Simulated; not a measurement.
# CaCl2 (P4_2/mnm): notebook, part 2 of 2

Earlier steps stand in the parts before.

## Step 3: Relaxation of cell and atoms, RPBE

input.yaml reads:

```yaml
crystal:
  lattice:
    - [6.40523845, 0.0, 0.0]
    - [0.0, 6.40523845, 0.0]
    - [0.0, 0.0, 4.18432545]
  atoms:
    - { symbol: Ca, position: [0.0, 0.0, 0.0] }
    - { symbol: Ca, position: [0.5, 0.5, 0.5] }
    - { symbol: Cl, position: [0.19679613, 0.80320387, 0.5] }
    - { symbol: Cl, position: [0.30320387, 0.30320387, 0.0] }
    - { symbol: Cl, position: [0.80320387, 0.19679613, 0.5] }
    - { symbol: Cl, position: [0.69679613, 0.69679613, 0.0] }
hamiltonian:
  xc: rpbe
  pseudopotentials: { kind: paw }
kpoints:
  mp_grid: { grid: [3, 3, 5] }
scf:
  occupations: { method: fermi_dirac, width: 0.05 }
output:
  forces: true
  stress: true
  eigenvalues: true
relax:
  f_tol: 0.01
  max_steps: 40
  cell: { stress_tol: 0.05 }
```

Potentials or basis: built-in PAW.

On the command line:

```sh
> dft run input.yaml --threads 2 --pin off --max-ram 5632MiB --backend cpu --events-out ev --progress --plain --runs-dir out
```

The program printed:

```text
Warning: RAYON_NUM_THREADS=2 ignored (pool sized by the plan → 2); use --threads N
Engine: dft, aarch64-unknown-linux-gnu
Pseudopotentials: kind: paw
Pseudopotential: Ca, paw, valence charge 10, recommended cutoff 420 eV (normal), Ca.paw
Pseudopotential: Cl, paw, valence charge 7, recommended cutoff 420 eV (normal), Cl.paw
Functional definition: RPBE
  parameter kappa = 0.804
  parameter beta = 0.06672455060314922
  exchange = rpbe_x(kappa = kappa, mu = beta*pi^2/3)
  correlation = pbe_c(beta = beta)
Crystal: 6 atoms, lattice volume = 171.671 Å³
[... 108 lines left out ...]
  k-point 2: bands = ["-37.8106", "-37.8104", "-18.7700", "-18.7691", "-18.7498", "-18.7498", "-18.7415", "-18.7415", "-11.5769", "-11.4813", "-11.4637", "-11.4637", "-0.8420", "-0.5146", "-0.4711", "-0.3642", "-0.1924", "-0.1924", "0.1427", "0.1427", "0.2464", "0.5986", "0.5986", "0.7018", "7.2805", "7.3836", "7.3836", "7.4566", "7.5689", "7.7744"]
  k-point 8: bands = ["-37.8105", "-37.8105", "-18.7739", "-18.7696", "-18.7501", "-18.7461", "-18.7414", "-18.7408", "-11.5337", "-11.5057", "-11.4730", "-11.4724", "-0.9480", "-0.8387", "-0.4937", "-0.4522", "-0.1626", "-0.0284", "0.0844", "0.1438", "0.5834", "0.6768", "0.7143", "0.8057", "7.0301", "7.2309", "7.3478", "7.6510", "7.6805", "7.8239"]
--- Relaxed structure (4 steps of the walk, 4 accepted, 1 SCFs on fresh bases) ---
  F+E_penalty+E_count = -7989.94014590 eV   max|allowed force component| = 2.715e-3 eV/Å   (the final SCF, on the basis selected at the relaxed cell)
  cell:  # Å, volume = 185.2473 Å³
    - [6.586992741929358, -9.988254848922897e-34, -9.155928179042756e-34]
    - [-9.988254848922897e-34, 6.586992741929358, -2.4970637122307244e-34]
    - [-5.981254648795241e-34, -1.6312471928907654e-34, 4.2695038509105965]
  atoms:
    - { symbol: Ca, position: [7.899175304341234e-20, 2.256907229811749e-20, -2.3972550945226488e-36] }
    - { symbol: Ca, position: [0.5, 0.5, 0.5] }
    - { symbol: Cl, position: [0.19547883010167227, 0.8045211698983278, 0.5] }
    - { symbol: Cl, position: [0.3045211698983277, 0.3045211698983277, 1.5582136590808246e-34] }
    - { symbol: Cl, position: [0.8045211698983278, 0.19547883010167227, 0.5] }
    - { symbol: Cl, position: [0.6954788301016721, 0.6954788301016721, 1.932186078591277e-34] }
```

It took 8.9 s on 2 threads of Arm Neoverse V2, shared host; peak memory 0.41 GiB.

Results:

* Free energy: -7989.9401 eV
* Relaxed volume: 30.87 Å³/atom
* Relaxed cell: a = 6.587 Å, b = 6.587 Å, c = 4.270 Å, α = 90.00°, β = 90.00°, γ = 90.00°
* Space group after relaxing (to 0.05 Å): P4_2/mnm (No. 136)
* Energy gained by relaxing: 16.1 meV/atom
* Ionic steps: 5
* Pressure after relaxing: 0.0 GPa
* Largest force after relaxing: 0.004 eV/Å
* Band gap on the k mesh: 5.45 eV, direct

Forces in eV/Å, atoms in the order of the input:
```
Ca   0.000  0.000  0.000
Ca   0.000  0.000  0.000
Cl  -0.003  0.003  0.000
Cl   0.003  0.003  0.000
Cl   0.003 -0.003  0.000
Cl  -0.003 -0.003  0.000
```

The path:
```
step  energy change (eV)  largest force (eV/Å)  volume (Å³)
   1              0.0000                0.0183       171.67
   2             -0.0951                0.0445       185.21
   3             -0.0960                0.0095       185.14
   4             -0.0963                0.0038       185.25
   5             -0.0968                0.0038       185.25
```

Final structure:
```xyz
6
Lattice="6.5870 0.0000 0.0000 0.0000 6.5870 0.0000 0.0000 0.0000 4.2695" Properties=species:S:1:pos:R:3 pbc="T T T"
Ca    0.0000    0.0000    0.0000
Ca    3.2935    3.2935    2.1348
Cl    1.2876    5.2994    2.1348
Cl    2.0059    2.0059    0.0000
Cl    5.2994    1.2876    2.1348
Cl    4.5811    4.5811    0.0000
```

Caveat: odd divisions of the mesh miss points on the zone boundary, where band edges often lie, so the gap on the mesh can be too wide; the plane-wave basis is chosen anew once the cell has moved, so the energies of steps on either side of that aren't comparable; the PAW data sets come from PBE, with cores solved anew for the run's functional, which leaves a small shift of forces and pressure.

## Step 4: Relaxation of cell and atoms, revPBE

input.yaml: that of step 3 with these lines changed.

```diff
@@ -13,3 +13,3 @@
 hamiltonian:
-  xc: rpbe
+  xc: revpbe
   pseudopotentials: { kind: paw }
```

On the command line:

```sh
> dft run input.yaml --threads 2 --pin off --max-ram 5632MiB --backend cpu --events-out ev --progress --plain --runs-dir out
```

Wall time 8.8 s (2 threads of Arm Neoverse V2, shared host); peak memory 0.41 GiB.

The run converged. Its results:

```yaml
Free_energy: -7983.2244 eV
Relaxed_volume: 30.50 Å³/atom
Relaxed_cell: a = 6.560 Å, b = 6.560 Å, c = 4.253 Å, α = 90.00°, β = 90.00°, γ = 90.00°
Space_group_after_relaxing_to_0.05_Å: P4_2/mnm (No. 136)
Energy_gained_by_relaxing: 11.4 meV/atom
Ionic_steps: 5
Pressure_after_relaxing: 0.0 GPa
Band_gap_on_the_k_mesh: 5.44 eV, direct
```

Forces on the atoms (eV/Å):
```
Ca   0.000  0.000  0.000
Ca   0.000  0.000  0.000
Cl  -0.002  0.002  0.000
Cl   0.002  0.002  0.000
Cl   0.002 -0.002  0.000
Cl  -0.002 -0.002  0.000
```

Step by step:
| step | energy change (eV) | largest force (eV/Å) | volume (Å³) |
| --- | --- | --- | --- |
| 1 | 0.0000 | 0.0087 | 171.67 |
| 2 | -0.0672 | 0.0388 | 182.95 |
| 3 | -0.0679 | 0.0079 | 182.94 |
| 4 | -0.0681 | 0.0029 | 183.02 |
| 5 | -0.0685 | 0.0029 | 183.02 |

Final structure:
```
Ca Cl
1.0
     6.55989    0.00000    0.00000
     0.00000    6.55989    0.00000
     0.00000    0.00000    4.25310
Ca Cl
2 4
Direct
  0.00000 0.00000 0.00000
  0.50000 0.50000 0.50000
  0.19556 0.80444 0.50000
  0.30444 0.30444 0.00000
  0.80444 0.19556 0.50000
  0.69556 0.69556 0.00000
```

Levels at points of the mesh, in eV from the valence-band top:
| k point | band 22 | band 23 | band 24 | band 25 | band 26 | band 27 |
| --- | --- | --- | --- | --- | --- | --- |
| (0.00, 0.00, 0.00) | -0.25 | -0.25 | 0.00 | 5.44 | 5.61 | 5.82 |

Caveat: odd divisions of the mesh miss points on the zone boundary, where band edges often lie, so the gap on the mesh can be too wide; the plane-wave basis is chosen anew once the cell has moved, so the energies of steps on either side of that aren't comparable; the PAW data sets come from PBE, with cores solved anew for the run's functional, which leaves a small shift of forces and pressure. A k mesh can miss the band edges.

## Step 5: Overview

| level | gap on the mesh (eV) | pressure (GPa) | relaxed volume (Å³/atom) |
| --- | --- | --- | --- |
| PBEsol | 5.24 | 0.0 | 27.73 |
| RPBE | 5.45 | 0.0 | 30.87 |
| revPBE | 5.44 | 0.0 | 30.50 |

Alike in all rows: task relaxation of cell and atoms; potentials or basis built-in PAW; no spin polarisation; cell relaxed; k mesh 3 × 3 × 5; cutoff (eV) 420; smearing fermi-dirac 0.05 eV.

Caveats: odd divisions of the mesh miss points on the zone boundary, where band edges often lie, so the gap on the mesh can be too wide; the plane-wave basis is chosen anew once the cell has moved, so the energies of steps on either side of that aren't comparable; the PAW data sets come from PBE, with cores solved anew for the run's functional, which leaves a small shift of forces and pressure.

Absolute energies hang on the potentials; compare differences alone.
